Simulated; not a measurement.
## LaNi4B

Level of theory: DFT, r²SCAN, scalar-relativistic, collinear spin; plane waves to 500 eV with PAW datasets, 6×6×4 k-mesh, Gaussian smearing of 0.05 eV. The datasets are the program's generated set soft_2.

```yaml
crystal:
  lattice:
    - [5.07313, 0.00000, 0.00000]
    - [-2.53657, 4.39346, 0.00000]
    - [0.00000, 0.00000, 6.93582]
  atoms:
    - { symbol: La, position: [0.00000, 0.00000, 0.50000] }
    - { symbol: La, position: [0.00000, 0.00000, 0.00000] }
    - { symbol: Ni, position: [0.50000, 0.00000, 0.29461] }
    - { symbol: Ni, position: [0.50000, 0.50000, 0.29461] }
    - { symbol: Ni, position: [0.00000, 0.50000, 0.29461] }
    - { symbol: Ni, position: [0.00000, 0.50000, 0.70539] }
    - { symbol: Ni, position: [0.50000, 0.50000, 0.70539] }
    - { symbol: Ni, position: [0.50000, 0.00000, 0.70539] }
    - { symbol: Ni, position: [0.33333, 0.66667, 0.00000] }
    - { symbol: Ni, position: [0.66667, 0.33333, 0.00000] }
    - { symbol: B, position: [0.33333, 0.66667, 0.50000] }
    - { symbol: B, position: [0.66667, 0.33333, 0.50000] }
```

The chain of runs began from a cell as deposited in COD, expanded in volume. The relaxed cell keeps the space group but stands far from the database's in volume, proportions or bond lengths, so the results may not describe the measured structure. The database's entry of this formula in the relaxed cell's space group, P6/mmm, has axes of 5.232 × 5.232 × 7.036 Å and 13.90 Å³/atom (2005), the relaxed one 5.073 × 5.073 × 6.936 Å and 12.88.

Magnetic state: non-magnetic, site spin moments none.

The run above is the reference. The same cell was run again with other input settings; several of them aren't fit for production, so the rows show the settings' effect and aren't properties of the material.

| keys changed | outcome | ΔE (meV/atom) | P (GPa) | gap on the mesh (eV) | cell moment (μB) | largest force component (eV/Å) | SCF iterations | rough core-seconds | new warnings |
| --- | --- | --- | --- | --- | --- | --- | --- | --- | --- |
| none (reference) | converged | 0.0 | -0.1 | metal | 0.00 | 0.002 | – | – | – |
| hamiltonian.xc: "r2scan" → "pbesol" | converged | – | -3.2 | metal | 0.00 | 0.016 | 15 | 30 | – |
| scf.occupations.width: 0.05 → 0.025 | converged | 0.0 | -0.1 | metal | 0.00 | 0.004 | 23 | 70 | – |
| kpoints.mp_grid.grid: [6, 6, 4] → [3, 3, 2] | converged | -0.2 | 0.0 | metal | 0.00 | 0.019 | 25 | 29 | – |
| basis.xc_grid: 4; scf.algorithm: "density_mixing" | converged | 0.0 | -0.1 | metal | 0.00 | 0.002 | 26 | 70 | – |

ΔE is the energy with the smearing extrapolated to zero. It is left out where the change alters the Hamiltonian or the spin treatment. The varied runs start from atomic densities (corrected by the program's trained start where that serves), with the default search for lower states unless a row changes it.

(1) What happens with these changes: scf.occupations.method: "gaussian" → "methfessel_paxton"?

Answer:

(1) outcome converged, ΔE (meV/atom) 0.0, P (GPa) -0.1, gap on the mesh (eV) metal, cell moment (μB) 0.00, largest force component (eV/Å) 0.004, SCF iterations 28, rough core-seconds 80.

2 further runs (cut off, refused for memory, with changed atoms or starts, or in doubt) are left out.

Of the reference: For elements this heavy, spin–orbit coupling would shift levels and gaps; it isn't included here.

Hardware for the timed runs behind this: 4 threads of AMD EPYC 9B45 (Zen 5). The hosts were shared with other jobs. The program was a development build.
